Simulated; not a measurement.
A first try at relaxations under a series of pressures of IrO₂, space group P4_2/mnm, using the program through its Python package.

`compress_iro2.py`
```python
import dft
import numpy as np

params = {
    'functional': 'pbe',
    'kmesh': (0, 4, 4),
    'ecut': 550,
}

def edges_and_angles(cell):
    cell = np.asarray(cell)
    a, b, c = np.linalg.norm(cell, axis=1)
    cosines = cell[1] @ cell[2] / (b * c), cell[0] @ cell[2] / (a * c), cell[0] @ cell[1] / (a * b)
    return (a, b, c, *np.degrees(np.arccos(cosines)))


def main() -> None:
    structure = (
        dft.Lattice.of((4.5051, 0.0, 0.0), (0.0, 4.5051, 0.0), (0.0, 0.0, 3.1586))
        .atom('Ir', (0.0, 0.0, 0.0))
        .atom('Ir', (0.5, 0.5, 0.5))
        .atom('O', (0.3077, 0.3077, 0.0))
        .atom('O', (0.1923, 0.8077, 0.5))
        .atom('O', (0.6923, 0.6923, 0.0))
        .atom('O', (0.8077, 0.1923, 0.5))
    )

    base = (
        structure.calculation()
        .occupations(dft.OccupationsMethod.FERMI_DIRAC)
        .functional(params['functional'])
        .kpoints(*params['kmesh'])
        .basis(params['ecut'])
    )

    rows = []
    for pressure in [0, 10, 20, 30, 40]:
        out = base.relax(cell=True, pressure=pressure, force_tolerance=0.02, max_steps=30).run()
        cell = out.lattice.cell_ang
        n_atoms = len(out.lattice.sites)
        volume = abs(np.linalg.det(cell)) / n_atoms
        enthalpy = out.report['free_energy_ev'] / n_atoms + pressure * volume / 160.21766
        rows.append((pressure, volume, enthalpy, *edges_and_angles(cell)))
        print(f'{pressure} GPa done: {volume:.4f} A^3/atom')

    print(' P (GPa)  V (A^3/atom)  H (eV/atom)     a       b       c')
    for row in rows:
        print('{:8.1f} {:12.4f} {:14.5f} {:7.4f} {:7.4f} {:7.4f}'.format(*row[:6]))
    p, v = np.array([row[0] for row in rows], float), np.array([row[1] for row in rows])
    print('mean bulk modulus between rows (GPa):', np.round(-np.diff(p) / np.diff(np.log(v)), 1))


if __name__ == '__main__':
    main()
```

Running `python compress_iro2.py` prints:
```text
Traceback (most recent call last):
  File "compress_iro2.py", line 54, in <module>
    main()
    ~~~~^^
  File "compress_iro2.py", line 38, in main
    out = base.relax(cell=True, pressure=pressure, force_tolerance=0.02, max_steps=30).run()
  ...
dft.RefusalError: invalid value for `kpoints.mp_grid.grid`: each dimension must be in 1..=255
```
(Library frames cut from the traceback.)

What is wrong, and how is it mended?

The fault: a mesh division is zero. Mended:

```diff
--- before
+++ after
@@ -5,3 +5,3 @@
     'functional': 'pbe',
-    'kmesh': (0, 4, 4),
+    'kmesh': (5, 5, 7),
     'ecut': 550,
```

The mended script runs so:

```console
$ python compress_iro2.py
0 GPa done: 10.8818 A^3/atom
10 GPa done: 10.5043 A^3/atom
20 GPa done: 10.1899 A^3/atom
30 GPa done: 9.9198 A^3/atom
40 GPa done: 9.6825 A^3/atom
 P (GPa)  V (A^3/atom)  H (eV/atom)     a       b       c
     0.0      10.8818    -4355.88798  4.5318  4.5318  3.1791
    10.0      10.5043    -4355.22100  4.4658  4.4658  3.1602
    20.0      10.1899    -4354.57544  4.4096  4.4096  3.1442
    30.0       9.9198    -4353.94806  4.3602  4.3602  3.1307
    40.0       9.6825    -4353.33648  4.3157  4.3157  3.1191
mean bulk modulus between rows (GPa): [283.2 329.  372.3 413.1]
```

Caveats:
- Total energies depend on the potentials; only differences at equal settings carry meaning.
- No spin polarisation was allowed.
- At a fixed pressure a relaxation lowers the enthalpy F + PV, while F alone can rise.
- For a metal this k-point mesh is coarse: on a finer one energies can move by several to tens of meV an atom and pressures by half a GPa or more, differences at one mesh by less.
- Spin-orbit coupling, which matters for elements this heavy, is left out.
- The structure is a deposited one; some such entries were measured under pressure or heat, so a shift against it needn't be the functional's error alone.
- Symmetry holds the cell in this phase, whether or not it is the stable one at each pressure.
- It ran for 74 s on 1 thread of Intel(R) Xeon(R) Processor @ 2.30GHz (shared host), peak memory 0.58 GiB.
